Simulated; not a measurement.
A plane-wave DFT run (scalar-relativistic PAW potentials unless the input names others): input and command.

```yaml
crystal:
  lattice:
    - [-6.0467978929, -2.0155992976, 5.3802048105]
    - [-2.0155992976, 6.0467978929, -5.3802048105]
    - [2.0155992976, -6.0467978929, -5.3802048105]
  atoms:
    - { symbol: Cr, position: [0.4, 0.6, 0.8], spin: 3.0 }
    - { symbol: Zr, position: [-0.0061289159, -0.0081580995, -0.0037781624] }
    - { symbol: Zr, position: [0.2043799371, 0.8020291836, 0.4081580995] }
    - { symbol: Zr, position: [0.8061289159, 0.2023507536, 0.5979708164] }
    - { symbol: Zr, position: [0.5956200629, 0.4037781624, 0.1976492464] }
    - { symbol: Zr, position: [0.6916041274, 0.0464570965, 0.1440488387] }
    - { symbol: Zr, position: [0.2975917422, 0.445147031, 0.3535429035] }
    - { symbol: Zr, position: [0.5024082578, 0.2559511613, 0.7475552888] }
    - { symbol: Zr, position: [0.1083958726, 0.6524447112, 0.954852969] }
    - { symbol: Zr, position: [0.9, 0.85, 0.55] }
    - { symbol: O, position: [0.4, 0.7853987909, -0.0146012092] }
    - { symbol: O, position: [-0.0120387393, 0.187399689, 0.1932722231] }
    - { symbol: O, position: [0.2019944742, 0.0076505886, 0.5998003012] }
    - { symbol: O, position: [0.8120387393, 0.4053109624, 0.7994384282] }
    - { symbol: O, position: [0.5980055258, 0.5978058271, 0.4056561144] }
    - { symbol: O, position: [0.7921497127, 0.9943438856, 0.3923494114] }
    - { symbol: O, position: [0.4, 0.4146012092, 0.6146012091] }
    - { symbol: O, position: [0.5941274659, 0.2067277769, 0.9946890376] }
    - { symbol: O, position: [0.2058725341, 0.6005615718, 0.212600311] }
    - { symbol: O, position: [1.0078502873, 0.8001996988, 0.8021941729] }
    - { symbol: O, position: [0.6747753815, 0.8203668523, 0.9266712694] }
    - { symbol: O, position: [0.2951117571, 0.246622411, 0.1505067976] }
    - { symbol: O, position: [0.5048882429, 0.0553950405, 0.5515106538] }
    - { symbol: O, position: [0.1252246185, 0.4518958879, 0.7455914708] }
    - { symbol: O, position: [0.9, 0.6495733165, 0.3495733165] }
    - { symbol: O, position: [0.6961156133, 0.2494932024, 0.3446049595] }
    - { symbol: O, position: [0.3063044171, 0.6544085292, 0.5796331477] }
    - { symbol: O, position: [0.4936955829, 0.4733287306, 0.9481041121] }
    - { symbol: O, position: [0.1038843867, 0.8484893462, 0.153377589] }
    - { symbol: O, position: [0.9, 0.0504266835, 0.7504266835] }
  host:
    lattice:
      - [-2.0155992976, 2.0155992976, 5.3802048105]
      - [2.0155992976, -2.0155992976, 5.3802048105]
      - [2.0155992976, 2.0155992976, -5.3802048105]
    atoms:
      - { symbol: Zr, position: [0.0, 0.0, 0.0] }
      - { symbol: Zr, position: [0.75, 0.25, 0.5] }
      - { symbol: O, position: [0.7988187035, 0.7988187035, 0.0] }
      - { symbol: O, position: [0.2011812965, 0.2011812965, 0.0] }
      - { symbol: O, position: [0.9511812965, 0.4511812965, 0.5] }
      - { symbol: O, position: [0.5488187035, 0.0488187035, 0.5] }
total_charge: 1
basis:
  ecutwfc: "50 eV"
  xc_grid: 2
kpoints:
  mp_grid: { grid: [2, 2, 2], shift: [0.5, 0.5, 0.5] }
hamiltonian:
  xc: pbe
scf:
  occupations: { method: gaussian, width: 0.01 }
  max_iter: 100
output:
  forces: true
  eigenvalues: true
magnetization:
  spin_polarized: true
relax:
  adjacent_minimum: "off"
  f_tol: 0.025
  max_steps: 45
```

```bash
dft run input.yaml --threads 4 --pin off --max-ram 10240MiB --backend cpu --events-out ev --progress --plain --runs-dir out
```

Abridged log:
```
Basis set: ecut = 50 eV, 347 PW (Γ), exchange–correlation on 40×40×40 points (8 copies of the dense FFT grid, shifted against one another)
Bands: 152, of which v1, the nominal top of the filled ones, is band 121 counted from 1 (120 counted from 0)
Symmetry: 4 space group operations
k-points: 3 of 8 (time reversal used)
SCF iter   1: F=—  HF=-49918.791077 eV  |F-HF|=—  |Δ(HF+E_count)|=         —  Δρ=4.27e-1 (↑4.27e-1 ↓3.97e-1) dr2=2.39e3  dr2_m=5.91e0  M=0.498 μB ∫|m|=0.683 μB  β_m=0.30  ethr=3.10e-3  ⟨swp⟩=1.0  Hψ=2114  notcnv=0
Mixer restart at iter 1: flushing history
spin=Collinear: Resta preconditioning applied to the charge; magnetization (m = ρ↑ − ρ↓) channel mixes plain (no charge-response kernel on spin).
SCF iter   2: F=—  HF=-49270.386982 eV  |F-HF|=—  |Δ(HF+E_count)|=    6.48e2  Δρ=3.22e-1 (↑3.22e-1 ↓3.00e-1) dr2=1.31e3  dr2_m=2.92e0  M=0.500 μB ∫|m|=0.624 μB  β_m=0.65  ethr=3.10e-3  ⟨swp⟩=3.0  Hψ=2095  notcnv=0  defer=150
SCF iter   3: F=—  HF=-48366.637797 eV  |F-HF|=—  |Δ(HF+E_count)|=    9.04e2  Δρ=3.00e-2 (↑2.82e-2 ↓3.00e-2) dr2=2.65e1  dr2_m=1.65e-2  M=0.000 μB ∫|m|=0.134 μB  β_m=0.67  ethr=3.10e-3  ⟨swp⟩=5.7  Hψ=2408  notcnv=0  defer=147
SCF iter   4: F=—  HF=-48354.261093 eV  |F-HF|=—  |Δ(HF+E_count)|=    1.24e1  Δρ=1.12e-2 (↑9.91e-3 ↓1.12e-2) dr2=4.72e0  dr2_m=9.90e-3  M=0.000 μB ∫|m|=0.071 μB  β_m=0.84  ethr=3.10e-3  ⟨swp⟩=4.5  Hψ=1514  notcnv=0  defer=152
SCF iter   5: F=—  HF=-48352.531915 eV  |F-HF|=—  |Δ(HF+E_count)|=    1.73e0  Δρ=2.16e-3 (↑2.12e-3 ↓2.16e-3) dr2=1.45e-1  dr2_m=4.70e-5  M=0.033 μB ∫|m|=0.050 μB  β_m=0.92  ethr=1.96e-3  ⟨swp⟩=3.8  Hψ=1455  notcnv=0  defer=152
SCF iter   6: F=—  HF=-48352.561492 eV  |F-HF|=—  |Δ(HF+E_count)|=         —  Δρ=5.03e-4 (↑4.84e-4 ↓5.03e-4) dr2=1.23e-2  dr2_m=4.49e-5  M=0.097 μB ∫|m|=0.107 μB  β_m=0.92  ethr=6.02e-5  ⟨swp⟩=5.0  Hψ=1445  notcnv=0  defer=152
Mixer restart at iter 6: flushing history
SCF iter   7: F=—  HF=-48351.584959 eV  |F-HF|=—  |Δ(HF+E_count)|=   9.77e-1  Δρ=3.11e-4 (↑2.66e-4 ↓3.11e-4) dr2=2.11e-3  dr2_m=7.09e-5  M=0.170 μB ∫|m|=0.170 μB  β_m=0.93  ethr=5.09e-6  ⟨swp⟩=4.8  Hψ=1834  notcnv=0  defer=152
SCF iter   8: F=—  HF=-48351.585150 eV  |F-HF|=—  |Δ(HF+E_count)|=   1.91e-4  Δρ=2.22e-4 (↑1.87e-4 ↓2.22e-4) dr2=2.68e-4  dr2_m=1.34e-4  M=0.274 μB ∫|m|=0.274 μB  β_m=0.96  ethr=8.76e-7  ⟨swp⟩=2.0  Hψ=1199  notcnv=0  defer=152
   ...
SCF iter   1: F=—  HF=-48394.648739 eV  |F-HF|=—  |Δ(HF+E_count)|=         —  Δρ=3.26e-3 (↑3.26e-3 ↓3.26e-3) dr2=1.18e-1  dr2_m=9.53e-8  M=0.500 μB ∫|m|=0.504 μB  β_m=0.65  ethr=4.85e-4  ⟨swp⟩=1.0  Hψ=2114  notcnv=0
spin=Collinear: Resta preconditioning applied to the charge; magnetization (m = ρ↑ − ρ↓) channel mixes plain (no charge-response kernel on spin).
SCF iter   2: F=—  HF=-48394.613168 eV  |F-HF|=—  |Δ(HF+E_count)|=   3.56e-2  Δρ=1.50e-3 (↑1.50e-3 ↓1.50e-3) dr2=2.21e-2  dr2_m=7.18e-8  M=0.500 μB ∫|m|=0.504 μB  β_m=0.65  ethr=4.89e-5  ⟨swp⟩=1.7  Hψ=1054  notcnv=0  defer=2
SCF iter   3: F=—  HF=-48394.603748 eV  |F-HF|=—  |Δ(HF+E_count)|=   9.42e-3  Δρ=1.37e-4 (↑1.37e-4 ↓1.37e-4) dr2=3.64e-4  dr2_m=1.02e-8  M=0.500 μB ∫|m|=0.504 μB  β_m=0.79  ethr=9.15e-6  ⟨swp⟩=2.0  Hψ=1332  notcnv=0  defer=146
SCF iter   4: F=—  HF=-48394.603619 eV  |F-HF|=—  |Δ(HF+E_count)|=   1.29e-4  Δρ=2.41e-5 (↑2.41e-5 ↓2.41e-5) dr2=2.18e-5  dr2_m=6.72e-10  M=0.500 μB ∫|m|=0.504 μB  β_m=0.90  ethr=1.51e-7  ⟨swp⟩=2.0  Hψ=1255  notcnv=0  defer=146
SCF iter   5: F=—  HF=-48394.603430 eV  |F-HF|=—  |Δ(HF+E_count)|=   1.89e-4  Δρ=5.23e-6 (↑5.23e-6 ↓5.22e-6) dr2=8.03e-7  dr2_m=1.17e-10  M=0.500 μB ∫|m|=0.504 μB  β_m=0.95  ethr=9.05e-9  ⟨swp⟩=2.0  Hψ=1490  notcnv=0  defer=146
SCF iter   6: F=—  HF=-48394.603431 eV  |F-HF|=—  |Δ(HF+E_count)|=   8.74e-7  Δρ=1.80e-6 (↑1.76e-6 ↓1.80e-6) dr2=1.78e-7  dr2_m=3.25e-11  M=0.500 μB ∫|m|=0.504 μB  β_m=0.97  ethr=3.33e-10  ⟨swp⟩=2.0  Hψ=1177  notcnv=0  defer=146
SCF iter   7: F=—  HF=-48394.603431 eV  |F-HF|=—  |Δ(HF+E_count)|=   8.36e-8  Δρ=8.27e-7 (↑8.17e-7 ↓8.27e-7) dr2=3.32e-8  dr2_m=3.65e-12  M=0.500 μB ∫|m|=0.504 μB  β_m=0.99  ethr=7.37e-11  ⟨swp⟩=2.0  Hψ=1275  notcnv=0  defer=146
   ...
  atom  15  O     -0.00672994     0.00378303     0.00263464
  atom  16  O     -0.00378303    -0.00672994    -0.00263464
  atom  17  O      0.00000000     0.00000000    -0.01302710
  atom  18  O     -0.00797540    -0.00838584    -0.00169104
  atom  19  O      0.00797540     0.00838584    -0.00169104
  atom  20  O      0.00378303     0.00672994    -0.00263464
  atom  21  O      0.00267364     0.00238505     0.00499388
  atom  22  O      0.00059928    -0.00142462     0.00312039
  atom  23  O     -0.00059928     0.00142462     0.00312039
  atom  24  O     -0.00267364    -0.00238505     0.00499388
  atom  25  O      0.00000000     0.00000000    -0.00248878
  atom  26  O      0.00142462     0.00059928    -0.00312039
  atom  27  O      0.00238505    -0.00267364    -0.00499388
  atom  28  O     -0.00238505     0.00267364    -0.00499388
  atom  29  O     -0.00142462    -0.00059928    -0.00312039
  atom  30  O      0.00000000     0.00000000     0.00248878
--- Relaxed structure (17 steps of the walk, 16 accepted, 0 SCFs on fresh bases) ---
  F+E_penalty+E_count = -48394.60343095 eV   max|allowed force component| = 1.765e-2 eV/Å
  atoms:
    - { symbol: Cr, position: [0.40000000, 0.60000000, 0.79999999] }
    - { symbol: Zr, position: [-0.00290005, 0.00500454, 0.02712837] }
    - { symbol: Zr, position: [0.22212383, 0.79209540, 0.39499545] }
    - { symbol: Zr, position: [0.80290005, 0.23002842, 0.60790459] }
    - { symbol: Zr, position: [0.57787616, 0.37287162, 0.16997157] }
    - { symbol: Zr, position: [0.73772522, 0.01225616, 0.12836270] }
    - { symbol: Zr, position: [0.31610654, 0.52546906, 0.38774383] }
    - { symbol: Zr, position: [0.48389345, 0.27163729, 0.80936252] }
    - { symbol: Zr, position: [0.06227477, 0.59063747, 0.87453093] }
    - { symbol: Zr, position: [0.90000000, 0.85000000, 0.54999999] }
    - { symbol: O, position: [0.39999999, 0.79573501, -0.00426498] }
    - { symbol: O, position: [-2.13536273e-5, 0.27090746, 0.13693167] }
    - { symbol: O, position: [0.18530475, 0.00873109, 0.53756273] }
    - { symbol: O, position: [0.80002135, 0.33695303, 0.87092881] }
    - { symbol: O, position: [0.61469524, 0.55225798, 0.42342634] }
    - { symbol: O, position: [0.72883163, 0.97657365, 0.39126890] }
    - { symbol: O, position: [0.39999999, 0.40426498, 0.60426498] }
    - { symbol: O, position: [0.73397578, 0.26306832, 1.06304696] }
    - { symbol: O, position: [0.06602421, 0.52907118, 0.12909253] }
    - { symbol: O, position: [1.07116836, 0.86243726, 0.84774201] }
    - { symbol: O, position: [0.64675916, 0.85735390, 0.83568838] }
    - { symbol: O, position: [0.30806418, 0.29099913, 0.21738215] }
    - { symbol: O, position: [0.49193581, 0.10931797, 0.58293495] }
    - { symbol: O, position: [0.15324083, 0.38892921, 0.81059474] }
    - { symbol: O, position: [0.9, 0.64488370, 0.34488370] }
    - { symbol: O, position: [0.67361697, 0.18261784, 0.29068202] }
    - { symbol: O, position: [0.17833447, 0.58940525, 0.54264609] }
    - { symbol: O, position: [0.62166552, 0.56431161, 1.01107078] }
    - { symbol: O, position: [0.12638302, 0.81706504, 0.10900086] }
    - { symbol: O, position: [0.9, 0.05511629, 0.75511629] }
```

Q: Find the fault.

A: The fault is a cutoff far too low (basis.ecutwfc: 420 → "50 eV", the first being the value of the sound run). Setting it back cures it. The log, from which this was withheld above, says: «Warning: basis.ecutwfc = 50 eV is below the records' recommended 420 eV, and the density's cutoff is lower with it unless basis.ecutrho_ratio is high enough to keep the records' density cutoff: compare with a run at a higher cutoff» The run converged all the same, with an energy at zero smearing 134.7 eV/atom above the reference's, largest force 0.023 eV/Å, no gap on the mesh, so convergence alone doesn't show that an input is right. A reference run from the same start on usual settings converged, and the end of its own relaxation has largest force 0.019 eV/Å, no gap on the mesh.

It took 50 s on 4 threads of Arm Neoverse V1, with other jobs on the host, peak memory 0.49 GiB.